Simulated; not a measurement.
# In3Ru: the band gap up the ladder of functionals

The task here is to estimate one member of a computed series from the others.

Code: an electronic-structure code. PAW datasets, plane waves. The values are computed, spin-unpolarised, and not measurements.

### The cell

The cell was relaxed beforehand with r2SCAN.

It is tetragonal, P4_2/mnm (No. 136); a = 7.022 Å, c = 7.299 Å in the conventional setting, 22.49 Å³ an atom. Near In stand 3 Ru at 2.69–2.78 Å and 1 In at 3.08 Å; near In stand 2 Ru at 2.65 Å; near Ru stand 8 In at 2.65–2.78 Å.

As a file:

Space group P4_2/mnm (No. 136). a = 7.022 Å, b = 7.022 Å, c = 7.299 Å, α = 90.00°, β = 90.00°, γ = 90.00°
| atom | site | symmetry | x | y | z |
| --- | --- | --- | --- | --- | --- |
| In | 8j | ..m | 0.1552 | 0.1552 | 0.2636 |
| In | 4c | 2/m.. | 0.5000 | 0.0000 | 0.0000 |
| Ru | 4f | m.2m | 0.6560 | 0.6560 | 0.0000 |

The first run:

The input, input.yaml:

```yaml
crystal:
  lattice:
    - [7.0218621751, 0.0, 0.0]
    - [0.0, 7.0218621751, 0.0]
    - [0.0, 0.0, 7.298886898]
  atoms:
    - { symbol: In, position: [0.155208744, 0.155208744, 0.2635854872] }
    - { symbol: In, position: [0.655208744, 0.344791256, 0.7635854872] }
    - { symbol: In, position: [0.155208744, 0.155208744, 0.7364145128] }
    - { symbol: In, position: [0.844791256, 0.844791256, 0.7364145128] }
    - { symbol: In, position: [0.655208744, 0.344791256, 0.2364145128] }
    - { symbol: In, position: [0.5, 0.0, 0.0] }
    - { symbol: In, position: [0.0, 0.5, 0.0] }
    - { symbol: In, position: [0.344791256, 0.655208744, 0.7635854872] }
    - { symbol: In, position: [0.344791256, 0.655208744, 0.2364145128] }
    - { symbol: In, position: [0.844791256, 0.844791256, 0.2635854872] }
    - { symbol: In, position: [0.5, 0.0, 0.5] }
    - { symbol: In, position: [0.0, 0.5, 0.5] }
    - { symbol: Ru, position: [0.6559849691, 0.6559849691, 0.0] }
    - { symbol: Ru, position: [0.1559849691, 0.8440150309, 0.5] }
    - { symbol: Ru, position: [0.8440150309, 0.1559849691, 0.5] }
    - { symbol: Ru, position: [0.3440150309, 0.3440150309, 0.0] }
kpoints:
  mp_grid: { grid: [4, 4, 4] }
  band_path:
    path:
      - [[0.0, 0.0, 0.0], [3.441810986358e-52, 0.5, 0.0], [0.5, 0.5, 0.0], [0.0, 0.0, 0.0], [0.0, 0.0, 0.5], [3.441810986358e-52, 0.5, 0.5], [0.5, 0.5, 0.5], [0.0, 0.0, 0.5]]
      - [[3.441810986358e-52, 0.5, 0.0], [3.441810986358e-52, 0.5, 0.5]]
      - [[0.5, 0.5, 0.0], [0.5, 0.5, 0.5]]
    npoints: 10
hamiltonian:
  xc: pbe
scf:
  occupations: { method: fermi_dirac, width: 0.02 }
  n_extra_bands: 8
output:
  forces: true
  stress: true
  eigenvalues: true
```

Steps of the session up to this table: PBE band path; r2SCAN; Single point with HSE06; Single point with PBE+SOC; PBE0.

One of the session's tables, all rows but one given; the rest of the session is left out.

```
  level  gap (eV)
    PBE      0.24
 r2SCAN      0.38
  HSE06      0.57
PBE+SOC      0.24
   PBE0         ?
```

**Question.** Estimate the row for PBE0.

As computed: gap (eV): 1.18. In the column «gap (eV)» it is the highest.

Meshes: PBE 4×4×4, r2SCAN 4×4×4, HSE06 2×2×2, PBE+SOC 4×4×4, PBE0 2×2×2

The gap runs from 0.24 eV (PBE+SOC) to 1.18 eV (PBE0). PBE reaches 42 % of the HSE06 value, and r2SCAN 67 %. PBE0 lies 0.61 eV above HSE06, which differs from it by screening the long-range exchange. The calculation is for fixed nuclei; the measurement holds lattice motion too.

Limits of these values: Warnings in the runs' records: stress scf threshold loose, stress exchange threshold loose.

Time and hardware: 5 timed runs behind this (inputs of 16 atoms) took 12 s to 2.1 min of wall time each (median 25 s), on one NVIDIA H100 GPU, with 2 threads of AMD EPYC 7R13 (Zen 3). Of these: PBE band structure, 12 s; r2SCAN single point, 25 s; PBE0 single point, 1.8 min; HSE06 single point, 2.1 min. Each time covers all that its run computed. The hosts were shared with other jobs. The program was a development build.
